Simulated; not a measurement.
What a change of settings does to a run on HfPt

The geometry is COD entry 1522741, unchecked; take it as a test cell.

First run: DFT, PBEsol, PAW with the program's default frozen-core files, scalar-relativistic.

Command: `dft run input.yaml --threads 1 --pin off --max-ram 2048MiB --backend cpu --events-out ev --progress --plain --runs-dir out` The run took 3.9 s on 1 thread of Intel(R) Xeon(R) 6975P-C (Granite Rapids) (shared host).

```yaml
crystal:
  lattice:
    - [3.23, 0.0, 0.0]
    - [0.0, 3.23, 0.0]
    - [0.0, 0.0, 3.23]
  atoms:
    - { symbol: Hf, position: [0.0, 0.0, 0.0] }
    - { symbol: Pt, position: [0.5, 0.5, 0.5] }
kpoints:
  mp_grid: { grid: [11, 11, 11] }
  band_path:
    path:
      - [0.0, 0.0, 0.0]
      - [0.0, 0.5, 0.0]
      - [0.5, 0.5, 0.0]
      - [0.0, 0.0, 0.0]
      - [0.5, 0.5, 0.5]
      - [0.0, 0.5, 0.0]
      - [0.5, 0.5, 0.5]
      - [0.5, 0.5, 0.0]
    npoints: 5
scf:
  occupations: { method: fermi_dirac, width: 0.03 }
hamiltonian:
  xc: pbesol
  pseudopotentials: { kind: paw }
output:
  forces: true
  stress: true
  eigenvalues: true
  efg: { contact_densities: true }
```

Result: converged; pressure 13.07 GPa; no gap on the k mesh; 7 SCF iterations.

No spin–orbit coupling, which matters for the heavy atoms here.

The input is then changed:

```diff
@@ -21,5 +21,6 @@
     npoints: 5
 scf:
-  occupations: { method: fermi_dirac, width: 0.03 }
+  occupations: { method: tetrahedron }
+  convergence: { dr2_threshold: 1.0e-09 }
 hamiltonian:
   xc: pbesol
```

(1) What does the second run give?

Results:

(1) It converged; energy at zero smearing -2.2 meV/atom from the first run; pressure 13.17 GPa; no gap on the k mesh; 9 SCF iterations.
